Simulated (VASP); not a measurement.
A run of VASP 6.6.1:

Contents of INCAR:

```
SYSTEM = Cs2SnBr6
PREC = Accurate ; ENCUT = 600
EDIFF = 1E-7 ; ISMEAR = 0
SIGMA = 0.03 ; LREAL = .FALSE.
LASPH = .TRUE. ; NELM = 80
ALGO = Normal ; ISIF = 3
LWAVE = .FALSE. ; LCHARG = .FALSE.
GGA = PS ; IBRION = 2
NSW = 90 ; EDIFFG = -0.005
KPAR = 4
```

The input KPOINTS:

```
Automatic mesh
0
G
  4 4 4
  0 0 0
```

File POSCAR:

```
Cs2SnBr6                                
1.0
   -0.0000000000      5.4079703088      5.4079703088
    5.4079703088     -0.0000000000      5.4079703088
    5.4079703088      5.4079703088     -0.0000000000
  Cs              Sn              Br            
     2     1     6
Direct
     0.7500000000000000    0.7500000000000000    0.7500000000000000
     0.2500000000000000    0.2500000000000000    0.2500000000000000
     0.0000000000000000    0.0000000000000000    0.0000000000000000
     0.2425714188533941    0.2425714188533941    0.7574285811466058
     0.7574285811466058    0.7574285811466058    0.2425714188533941
     0.7574285811466058    0.2425714188533941    0.2425714188533941
     0.2425714188533941    0.7574285811466058    0.2425714188533941
     0.2425714188533941    0.7574285811466058    0.7574285811466058
     0.7574285811466058    0.2425714188533941    0.7574285811466058
```

Potentials or basis: VASP PAW PBE potentials, release 64 (Cs_sv, Sn_d, Br).

Launch:

```bash
$ cat potpaw_PBE.64/Cs_sv/POTCAR potpaw_PBE.64/Sn_d/POTCAR potpaw_PBE.64/Br/POTCAR > POTCAR
$ mpirun -np 4 vasp_std > vasp.out
```

Hardware: 4 MPI ranks on Intel(R) Xeon(R) Platinum 8259CL CPU @ 2.50GHz (Skylake/Cascade Lake) (shared host).

Task: How long does it take, and how much memory?

Result: It took 80 s on 4 MPI ranks on Intel(R) Xeon(R) Platinum 8259CL CPU @ 2.50GHz (Skylake/Cascade Lake) (shared host), peak memory 0.66 GiB a rank. Counts: scf iterations 16, k points 8, ion steps 1.
